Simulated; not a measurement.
Where the states of Th lie

```yaml
crystal:
  lattice:
    - [0.00000, 2.54215, 2.54215]
    - [2.54215, 0.00000, 2.54215]
    - [2.54215, 2.54215, 0.00000]
  atoms:
    - { symbol: Th, position: [0.00000, 0.00000, 0.00000] }
```

The conventional cell has a = 5.084 Å, b = 5.084 Å, c = 5.084 Å, α = 90.00°, β = 90.00°, γ = 90.00°. Around Th (atom 1) lie 12 Th at 3.60 Å.

The cell is COD entry 9008485, as deposited and not checked against the literature; nothing was relaxed.

No spin–orbit coupling, which matters for the heavy atoms here.

Method: DFT, PBE, all-electron LAPW, scalar-relativistic.

Sampling and basis: a Γ-centred 14×14×14 k mesh, Fermi–Dirac smearing of 0.05 eV, basis error target 1 meV/atom, no spin polarisation.

Question: Which of the resolved shells contributes most within 0.3 eV of the Fermi level?

Answer: Th 6d, with 56 % of all states there; Th 5f follows with 33 %.

Question: Where is the centre of the filled Th 6d states between -14 eV and the top of the filled states?

Answer: -1.32 eV from the Fermi level.

Question: Tabulate the density of states.

Answer: States per eV and cell, averaged over 0.6 eV, from -4.6 to 0.6 eV, with energies (bin centres) from the Fermi level; empty bins are left out. The partial columns, the largest 4 alone, are projections on Löwdin-orthogonalised atomic shells (those that the program's projection atoms carry: the occupied ones and, for some elements, an empty d or f shell; other empty shells have no column), summed over atoms of an element. Weights on diffuse s and p shells depend on that basis and aren't pure angular character.
| E (eV) | total | Th 6d | Th 5f | Th 7s | Th 6p |
| --- | --- | --- | --- | --- | --- |
| -4.4 | 0.03 | 0.00 | 0.00 | 0.03 | 0.00 |
| -3.8 | 0.07 | 0.00 | 0.00 | 0.06 | 0.00 |
| -3.2 | 0.15 | 0.03 | 0.00 | 0.10 | 0.01 |
| -2.6 | 0.84 | 0.55 | 0.02 | 0.23 | 0.02 |
| -2.0 | 1.63 | 1.23 | 0.08 | 0.25 | 0.04 |
| -1.4 | 1.23 | 0.99 | 0.11 | 0.09 | 0.04 |
| -0.8 | 1.30 | 0.99 | 0.22 | 0.03 | 0.05 |
| -0.2 | 1.59 | 1.00 | 0.43 | 0.08 | 0.05 |
| 0.4 | 1.53 | 0.75 | 0.59 | 0.12 | 0.05 |

The run behind this took 11 s on one thread (processor not recorded). The program was a development build.
